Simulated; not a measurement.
## SiGe: do energies and stresses tell the same story?

Computed with an electronic-structure code, DFT PBE, scalar-relativistic, plane waves, PAW.

Cutoff 420 eV; k points 8×8×8 on the computed 2-atom cell (Γ-centred); Gaussian smearing, width 0.02 eV; no spin polarisation.

Relaxed cell: F-43m, a = 5.598 Å, b = 5.598 Å, c = 5.598 Å, α = 90.00°, β = 90.00°, γ = 90.00°, 2 atoms in the primitive cell. Whether it is the stable form of this composition wasn't checked.

Energies at zero smearing and pressures from the stress tensor, at volumes with shape and atoms relaxed:
```json
{"V (Å³/atom)": "19.300", "E − E(first) (meV/atom)": "0.00", "P (GPa)": "12.69"}
{"V (Å³/atom)": "19.957", "E − E(first) (meV/atom)": "-43.72", "P (GPa)": "8.71"}
{"V (Å³/atom)": "20.615", "E − E(first) (meV/atom)": "-72.33", "P (GPa)": "5.32"}
{"V (Å³/atom)": "21.273", "E − E(first) (meV/atom)": "-88.14", "P (GPa)": "2.46"}
{"V (Å³/atom)": "21.931", "E − E(first) (meV/atom)": "-93.11", "P (GPa)": "0.03"}
{"V (Å³/atom)": "22.589", "E − E(first) (meV/atom)": "-88.91", "P (GPa)": "-2.02"}
{"V (Å³/atom)": "23.247", "E − E(first) (meV/atom)": "-76.96", "P (GPa)": "-3.75"}
{"V (Å³/atom)": "24.124", "E − E(first) (meV/atom)": "-51.05", "P (GPa)": "-5.64"}
```

Task: Check P = −dE/dV between neighbouring volumes, and get the bulk modulus from the pressures alone.

Result: With 1 eV/Å³ = 160.2 GPa:
```json
{"middle V (Å³/atom)": "19.629", "−ΔE/ΔV (GPa)": "10.646", "mean P (GPa)": "10.700"}
{"middle V (Å³/atom)": "20.286", "−ΔE/ΔV (GPa)": "6.967", "mean P (GPa)": "7.015"}
{"middle V (Å³/atom)": "20.944", "−ΔE/ΔV (GPa)": "3.852", "mean P (GPa)": "3.891"}
{"middle V (Å³/atom)": "21.602", "−ΔE/ΔV (GPa)": "1.210", "mean P (GPa)": "1.245"}
{"middle V (Å³/atom)": "22.260", "−ΔE/ΔV (GPa)": "-1.023", "mean P (GPa)": "-0.995"}
{"middle V (Å³/atom)": "22.918", "−ΔE/ΔV (GPa)": "-2.911", "mean P (GPa)": "-2.886"}
{"middle V (Å³/atom)": "23.686", "−ΔE/ΔV (GPa)": "-4.732", "mean P (GPa)": "-4.695"}
```

The two differ by 0.05 GPa at most. The mean of two end pressures misses the average over a step by about ΔV² P″/12, up to 0.05 GPa here; with that taken off 0.00 GPa remains. Around V = 21.931 Å³/atom, the two neighbours give B = −V ΔP/ΔV = 21.931 × 4.48 / 1.316 = 74.6 GPa, against B0 = 74.0 GPa from the Birch–Murnaghan fit of the energies.

Wall time of the runs with 2 atoms in the input, where recorded: PBE single point (8 runs), 1.7 to 29 s each; PBE cell relaxation, 10 s. They ran on one thread of Arm Neoverse V1. Launch command: `dft run input.yaml --threads 1 --pin off --max-ram 2560MiB --backend cpu --events-out ev --progress --plain --runs-dir out`. This isn't a like-for-like benchmark. The hosts were shared with other jobs. The program was a development build.
